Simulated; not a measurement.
# CuO (P4/mmm): relaxation of cell and atoms with LDA

Aim: the relaxation of cell and atoms of CuO with LDA.

Program: an electronic-structure code. These are calculated values, not measurements. Logs are shortened: lines on timing, memory, paths and dates and some standing lists are left out, and cuts for length are marked.

**1. The structure**

It takes space group P4/mmm (No. 123, tetragonal). Conventional cell: a = 4.161 Å, b = 4.161 Å, c = 3.888 Å, α = 90.00°, β = 90.00°, γ = 90.00°. Cu (site symmetry mmm) is surrounded by 4 O at 1.94 to 2.08 Å. Cu (site symmetry 4/mmm) has 6 O at 1.94 to 2.08 Å as nearest neighbours. O (site symmetry 4/mmm) has 6 Cu at 1.94 to 2.08 Å as nearest neighbours. O (site symmetry mmm) has 4 Cu at 1.94 to 2.08 Å as nearest neighbours.

Measurements of this composition are mostly on another form, of space group No. 15.

**2. Relaxation of cell and atoms, LDA**

Contents of input.yaml:

```yaml
crystal:
  lattice:
    - [4.160937, 0.0, 0.0]
    - [0.0, 4.160937, 0.0]
    - [0.0, 0.0, 3.887643]
  atoms:
    - { symbol: Cu, position: [0.5, 0.0, 0.5] }
    - { symbol: Cu, position: [0.0, 0.5, 0.5] }
    - { symbol: Cu, position: [0.0, 0.0, 0.0] }
    - { symbol: O, position: [0.0, 0.0, 0.5] }
    - { symbol: O, position: [0.5, 0.0, 0.0] }
    - { symbol: O, position: [0.0, 0.5, 0.0] }
hamiltonian:
  xc: lda
  pseudopotentials: { kind: paw }
kpoints:
  mp_grid: { grid: [7, 7, 7] }
scf:
  occupations: { method: fermi_dirac, width: 0.05 }
output:
  forces: true
  stress: true
  eigenvalues: true
  write_density: true
  write_potential: true
  elf: true
  volumetric_format: npy
relax:
  f_tol: 0.01
  max_steps: 40
  cell: { stress_tol: 0.05 }
```

Potentials or basis: built-in PAW.

The run is started by

```
dft run input.yaml --threads 2 --pin off --max-ram 5632MiB --backend cpu --events-out ev --progress --plain --runs-dir out
```

Output:

```text
Warning: RAYON_NUM_THREADS=2 ignored (pool sized by the plan → 2); use --threads N
Engine: dft, aarch64-unknown-linux-gnu
Pseudopotentials: kind: paw
Pseudopotential: Cu, paw, valence charge 19, recommended cutoff 420 eV (normal), Cu.paw
Pseudopotential: O, paw, valence charge 6, recommended cutoff 420 eV (normal), O.paw
Functional definition: SPW92
  exchange = slater_x
  correlation = pw_c
Crystal: 6 atoms, lattice volume = 67.308 Å³
Basis set: ecut = 420 eV, 1309 PW (Γ)
Bands: 45, of which v1, the nominal top of the filled ones, is band 38 counted from 1 (37 counted from 0)
Symmetry: 16 space group operations
Space group: P4/mmm (ITA 123), of the structure as read, at distance tolerance 4.1e-5 Å
k-points: 40 of 343
Non-local potential: Cu, projectors of the file, l = 0: 3, l = 1: 2, l = 2: 3, l = 3: 1
Non-local potential: O, projectors of the file, l = 0: 2, l = 1: 2, l = 2: 1
PAW form: soft (Blöchl's): semilocal exchange-correlation on the pseudo side does not see the compensation charge
PAW frozen core: Cu, regenerated for the run's functional, and the local potential with it (the file was generated under x = pbe(κ = 0.804, μ = 0.2195149727645171), c = pbe(β = 0.06672455060314922))
PAW frozen core: O, regenerated for the run's functional, and the local potential with it (the file was generated under x = pbe(κ = 0.804, μ = 0.2195149727645171), c = pbe(β = 0.06672455060314922))
PAW one-centre angular grid: Cu, 590 points (default); XC on 64 Gauss nodes
PAW one-centre angular grid: O, 110 points (default); XC on 64 Gauss nodes
Initial density: superposition of atomic densities (neutral atoms: chi_scale 0, normalization atom), corrected by the library's trained network
Initial wavefunctions: pseudopotential atomic-orbital guess
Functional: x = slater, c = lda
SCF iter   1: F=—  HF=-21327.181878 eV  |F-HF|=—  |Δ(HF+E_count)|=         —  Δρ=2.17e-2  dr2=2.51e-1  ethr=1.77e-3  ⟨swp⟩=6.1  Hψ=6476  notcnv=0  defer=7
preconditioner: auto → LDOS  [metal: Δε(μ)=0.032 eV  Ē_g=10.823 eV  σ=0.050 eV  W_gap=0.16  n_scr=26 (ndim 8)  ℏωp=32.3 eV  f_vac=0.127  D(μ)=4.20/eV (n_scr^D=32)  β→1.0]
SCF iter   2: F=—  HF=-21327.262370 eV  |F-HF|=—  |Δ(HF+E_count)|=   8.05e-2  Δρ=3.57e-2  dr2=4.54e-1  ethr=3.35e-4  ⟨swp⟩=2.6  Hψ=3901  notcnv=0  defer=69  recentre
SCF iter   3: F=—  HF=-21327.117624 eV  |F-HF|=—  |Δ(HF+E_count)|=   1.45e-1  Δρ=5.93e-3  dr2=2.41e-2  ethr=3.35e-4  ⟨swp⟩=2.1  Hψ=3353  notcnv=0  defer=69
SCF iter   4: F=—  HF=-21327.113729 eV  |F-HF|=—  |Δ(HF+E_count)|=   3.89e-3  Δρ=4.02e-3  dr2=8.25e-3  ethr=3.21e-5  ⟨swp⟩=2.1  Hψ=2866  notcnv=0  defer=69
SCF iter   5: F=—  HF=-21327.112802 eV  |F-HF|=—  |Δ(HF+E_count)|=   9.27e-4  Δρ=1.72e-3  dr2=1.57e-3  ethr=1.10e-5  ⟨swp⟩=1.2  Hψ=1738  notcnv=0  defer=69
SCF iter   6: F=—  HF=-21327.112596 eV  |F-HF|=—  |Δ(HF+E_count)|=   2.06e-4  Δρ=5.47e-4  dr2=1.38e-4  ethr=2.09e-6  ⟨swp⟩=1.3  Hψ=1746  notcnv=0  defer=69
SCF iter   7: F=—  HF=-21327.112578 eV  |F-HF|=—  |Δ(HF+E_count)|=   1.79e-5  Δρ=1.01e-4  dr2=5.05e-6  ethr=1.84e-7  ⟨swp⟩=2.0  Hψ=2167  notcnv=0  defer=69
SCF iter   8: F=—  HF=-21327.112580 eV  |F-HF|=—  |Δ(HF+E_count)|=   1.88e-6  Δρ=1.52e-5  dr2=1.24e-7  ethr=6.74e-9  ⟨swp⟩=2.0  Hψ=2264  notcnv=0  defer=69
SCF iter   9: F=-21327.112580 eV  HF=-21327.112580 eV  |F-HF|=4.89e-8  |Δ(HF+E_count)|=   6.95e-9  Δρ=9.11e-6  dr2=4.51e-8  ethr=1.33e-10  ⟨swp⟩=12.7  Hψ=12129  notcnv=0
SCF 1 converged in 9 iterations: F = -21327.112580 eV  dr2 = 4.51e-8
relax step   1: F+E_penalty+E_count = -21327.11258023 eV  Δ(F+E_penalty+E_count) = +0.000e0 eV  max|allowed force component| = 6.143e-28 eV/Å  Δτ_max = 0.0000 Å  P = -11.490 GPa  Ω = 67.308 Å³  (9 SCF iters, dr2 threshold 1.00e-7 eV, accepted)
Crystal: 6 atoms, lattice volume = 64.887 Å³
Basis set: ecut = 420 eV, 1277 PW (Γ)
Initial density: handed on by an earlier stage of this run
Initial wavefunctions: those handed on with the density
iter 1 solved again at ethr=8.13e-5 eV; its pass at ethr=3.10e-3 eV (dr2=6.10e-2 eV) is discarded
SCF iter   1: F=—  HF=-21327.266930 eV  |F-HF|=—  |Δ(HF+E_count)|=         —  Δρ=1.11e-2  dr2=6.13e-2  ethr=8.13e-5  ⟨swp⟩=2.0  Hψ=7459  notcnv=0
preconditioner: auto → LDOS  [metal: Δε(μ)=0.025 eV  Ē_g=11.163 eV  σ=0.050 eV  W_gap=0.12  n_scr=26 (ndim 8)  ℏωp=32.9 eV  f_vac=0.114  D(μ)=3.42/eV (n_scr^D=30)  β→1.0]
SCF iter   2: F=—  HF=-21327.259776 eV  |F-HF|=—  |Δ(HF+E_count)|=   7.15e-3  Δρ=3.82e-3  dr2=7.88e-3  ethr=8.13e-5  ⟨swp⟩=2.0  Hψ=1969  notcnv=0
SCF iter   3: F=—  HF=-21327.259772 eV  |F-HF|=—  |Δ(HF+E_count)|=   3.81e-6  Δρ=3.71e-3  dr2=5.08e-3  ethr=1.05e-5  ⟨swp⟩=2.0  Hψ=2775  notcnv=0
[... 76 lines left out ...]
SCF iter   3: F=—  HF=-21327.301111 eV  |F-HF|=—  |Δ(HF+E_count)|=   2.57e-8  Δρ=1.07e-5  dr2=4.33e-8  ethr=2.31e-10  ⟨swp⟩=2.0  Hψ=2744  notcnv=0
SCF iter   4: F=—  HF=-21327.301111 eV  |F-HF|=—  |Δ(HF+E_count)|=   6.98e-9  Δρ=4.85e-6  dr2=1.09e-8  ethr=5.77e-11  ⟨swp⟩=2.0  Hψ=2560  notcnv=0
SCF iter   5: F=—  HF=-21327.301111 eV  |F-HF|=—  |Δ(HF+E_count)|=   1.35e-9  Δρ=3.23e-6  dr2=5.25e-9  ethr=1.45e-11  ⟨swp⟩=2.2  Hψ=2428  notcnv=0
SCF iter   6: F=—  HF=-21327.301111 eV  |F-HF|=—  |Δ(HF+E_count)|=  7.31e-10  Δρ=5.55e-7  dr2=1.63e-10  ethr=7.00e-12  ⟨swp⟩=1.1  Hψ=1805  notcnv=0
SCF iter   7: F=-21327.301111 eV  HF=-21327.301111 eV  |F-HF|=7.28e-12  |Δ(HF+E_count)|=  1.82e-11  Δρ=8.81e-8  dr2=3.05e-12  ethr=1.00e-12  ⟨swp⟩=5.8  Hψ=7815  notcnv=0
SCF 8 converged in 7 iterations: F = -21327.301111 eV  dr2 = 3.05e-12
relax step   8: F+E_penalty+E_count = -21327.30111142 eV  Δ(F+E_penalty+E_count) = +1.295e-3 eV  max|allowed force component| = 5.013e-30 eV/Å  Δτ_max = 0.0000 Å  P = -0.012 GPa  Ω = 62.222 Å³  stress off target by 1.47e-2 GPa  SCF on the basis re-selected at this cell (its energy is not comparable with the rows above)  (7 SCF iters)
basis re-selected at this cell: Δ(F+E_penalty+E_count) = +1.295e-3 eV, ΔP = -0.016 GPa vs the last step (what re-selecting the basis moved, of the pressure what is left beyond the Pulay correction that the steps carried, after the strain that the cell walked since its last selection, with what the two solves' SCF thresholds leave and, on support functions, any second-order correction that the steps lacked; it is no measure of the basis error at this ecutwfc). This SCF's stress stands 1.47e-2 GPa from its target on what of the cell is left free (relax.cell.stress_tol is 5.00e-2 GPa) and its largest allowed force component is 5.01e-30 eV/Å (relax.f_tol is 1.00e-2 eV/Å): within both
SCF converged after 7 iterations
Free energy (F): -21327.301111 eV
Harris-Foulkes:  -21327.301111 eV  (|F-HF|=7.28e-12)
Internal energy: -21327.273395 eV  (E = F + TS)
E sigma→0 (E₀):  -21327.287253 eV
Entropy (-TS):   -0.027717 eV (-4.619 meV/atom)
Fermi energy:    11.010647 eV
--- Per-component energies (eV) ---
  E_band       = -1352.045948
  E_kinetic    = 1415.366542
  E_local      = -15657.182022  (includes V_loc(G=0)·N_el)
  E_nonlocal   = 1338.590507
  E_hartree    = 6816.473608
  E_xc         = -481.302848
  E_vxc        = -621.786389  (∫ρ·V_xc dr)
  E_paw        = -5218.058212  (= ΣΔE_a)
  E_vpaw       = -1459.989734  (= ΣTr[D̂ρ^β])
  E_aug_tail   = 0.008026  (compensation charges beyond the density's cutoff)
  E_ewald      = -9542.808739
  E_core_change = 1.639745  (= ΣΔE_core)
  E_smearing   = -0.027717  (= −TS)
  E_closure    = 0.000000  (closes the sum)
  Σ components = -21327.301111   (vs F -21327.301111, Δ=0.00e0)
--- Forces (eV/Å), atoms counted from 1 ---
  atom   1  Cu     0.00000000     0.00000000     0.00000000
  atom   2  Cu    -0.00000000    -0.00000000     0.00000000
  atom   3  Cu    -0.00000000     0.00000000     0.00000000
  atom   4  O      0.00000000    -0.00000000     0.00000000
  atom   5  O      0.00000000     0.00000000     0.00000000
  atom   6  O      0.00000000    -0.00000000     0.00000000
  max |Σ_I F_I| component: 7.79e-30 eV/Å
--- Stress (GPa, compression-positive) ---
       -0.014721      -0.000000       0.000000
       -0.000000      -0.014721       0.000000
        0.000000       0.000000      -0.006204
  P = ⅓ Tr σ = -0.0119 GPa (-0.119 kbar)
--- Band table (eV; the first three rows and the last of 40) ---
  k-point 0: bands = ["-101.0055", "-100.4939", "-100.4921", "-58.8995", "-58.7877", "-58.7877", "-58.4464", "-58.4446", "-58.3822", "-58.3822", "-58.1413", "-58.1413", "-9.2342", "-6.9524", "-6.4275", "4.4393", "4.5903", "4.5903", "7.2969", "7.2969", "7.4436", "7.6462", "7.7407", "7.8279", "7.8279", "7.8387", "8.3632", "8.4077", "8.5109", "8.7686", "8.7686", "9.0090", "9.1182", "9.1182", "9.3400", "9.3400", "9.3415", "9.4309", "9.5929", "12.4457", "17.3799", "19.0272", "19.9917", "19.9917", "22.1328"]
  k-point 1: bands = ["-101.0054", "-100.4939", "-100.4921", "-58.8994", "-58.7877", "-58.7877", "-58.4465", "-58.4446", "-58.3823", "-58.3823", "-58.1413", "-58.1413", "-9.1509", "-6.9647", "-6.3761", "4.1538", "4.6148", "4.6148", "6.6984", "6.7241", "6.7723", "6.7723", "7.6824", "7.7799", "8.2632", "8.2632", "8.4757", "8.4947", "8.4947", "8.5330", "8.9940", "9.0474", "9.1767", "9.1767", "9.3418", "9.7588", "9.7817", "9.7817", "9.9359", "13.1188", "17.7202", "19.4695", "19.7427", "19.7427", "21.3050"]
  k-point 2: bands = ["-101.0054", "-100.4939", "-100.4921", "-58.8994", "-58.7875", "-58.7875", "-58.4467", "-58.4446", "-58.3824", "-58.3824", "-58.1413", "-58.1413", "-8.9446", "-7.0120", "-6.2565", "3.6907", "4.6938", "4.6938", "5.3781", "5.6679", "6.1458", "6.1458", "7.7790", "7.8228", "8.0185", "8.0185", "8.3813", "8.6235", "8.8367", "8.8367", "8.9439", "9.3423", "9.4345", "9.4345", "9.5485", "10.0234", "10.3497", "10.3497", "10.6150", "14.5838", "18.3971", "19.2020", "19.2020", "20.5106", "20.6393"]
  k-point 39: bands = ["-101.0054", "-100.4931", "-100.4930", "-58.8999", "-58.7879", "-58.7879", "-58.4454", "-58.4453", "-58.3902", "-58.3739", "-58.1489", "-58.1342", "-8.4416", "-6.4783", "-6.4293", "2.3739", "2.9694", "2.9753", "5.0736", "5.1761", "5.1778", "5.3587", "5.6832", "8.1775", "8.4258", "8.4838", "8.7411", "8.8102", "8.8143", "8.9769", "9.4733", "9.6921", "9.8716", "10.4747", "11.0947", "12.1076", "12.2112", "12.2367", "12.2712", "12.9073", "18.1095", "19.3755", "19.3805", "20.4225", "20.4643"]
--- Relaxed structure (6 steps of the walk, 6 accepted, 2 SCFs on fresh bases) ---
  F+E_penalty+E_count = -21327.30111142 eV   max|allowed force component| = 5.013e-30 eV/Å   (the final SCF, on the basis selected at the relaxed cell)
  cell:  # Å, volume = 62.2217 Å³
    - [4.0426851134667245, -4.217120394627472e-34, 3.1520663425018655e-33]
    - [-4.217120394627472e-34, 4.0426851134667245, 3.447572877359685e-34]
    - [2.760971270613957e-33, 3.2211332600462925e-34, 3.8071675356075083]
  atoms:
    - { symbol: Cu, position: [0.5, -2.4288079260679714e-35, 0.5000000000000001] }
    - { symbol: Cu, position: [-6.80299758522692e-34, 0.5, 0.5000000000000001] }
    - { symbol: Cu, position: [8.2164372350063e-34, 7.89513246438968e-36, 3.096236499189927e-36] }
    - { symbol: O, position: [-3.181482243355349e-34, 1.386168295274526e-36, 0.5000000000000001] }
    - { symbol: O, position: [0.5, -2.7542561345237294e-35, -6.192472998379811e-36] }
    - { symbol: O, position: [4.410049230275834e-34, 0.5, 3.096236499189938e-36] }
```

Wall time 27 s (2 threads of Arm Neoverse V2, shared host); peak memory 0.39 GiB.

What came out:

```yaml
Free_energy: -21327.3011 eV
Relaxed_volume: 10.37 Å³/atom
Relaxed_cell: a = 4.043 Å, b = 4.043 Å, c = 3.807 Å, α = 90.00°, β = 90.00°, γ = 90.00°
Space_group_after_relaxing_to_0.05_Å: P4/mmm (No. 123)
Energy_gained_by_relaxing: 31.4 meV/atom
Ionic_steps: 8
Pressure_after_relaxing: 0.0 GPa
Band_gap_on_the_k_mesh: none (metal or under the smearing width)
```

The path:
```
step  energy change (eV)  largest force (eV/Å)  volume (Å³)
   1              0.0000                0.0000        67.31
   2             -0.1459                0.0000        64.89
   3             -0.2082                0.0000        62.15
   4             -0.2074                0.0000        62.45
   5             -0.2074                0.0000        62.45
   6             -0.1882                0.0000        62.45
   7             -0.1898                0.0000        62.22
   8             -0.1885                0.0000        62.22
```

Final structure:
```xyz
6
Lattice="4.0427 0.0000 0.0000 0.0000 4.0427 0.0000 0.0000 0.0000 3.8072" Properties=species:S:1:pos:R:3 pbc="T T T"
Cu    2.0213    0.0000    1.9036
Cu    0.0000    2.0213    1.9036
Cu    0.0000    0.0000    0.0000
O     0.0000    0.0000    1.9036
O     2.0213    0.0000    0.0000
O     0.0000    2.0213    0.0000
```

Caveat: the plane-wave basis is chosen anew once the cell has moved, so the energies of steps on either side of that aren't comparable; the pressure holds a Pulay correction of +0.9 GPa for the finite cutoff; an odd number of electrons without spin polarisation forces a metal; a magnetic or distorted state may lie lower; the run has no spin polarisation; semilocal functionals often make such compounds metallic where correlation or magnetic order opens a gap, which also shifts bond lengths; the PAW data sets come from PBE, with cores solved anew for the run's functional, which leaves a small shift of forces and pressure. With open d or f shells a metallic result of LDA can be an artefact of self-interaction; +U or a hybrid may open a gap.
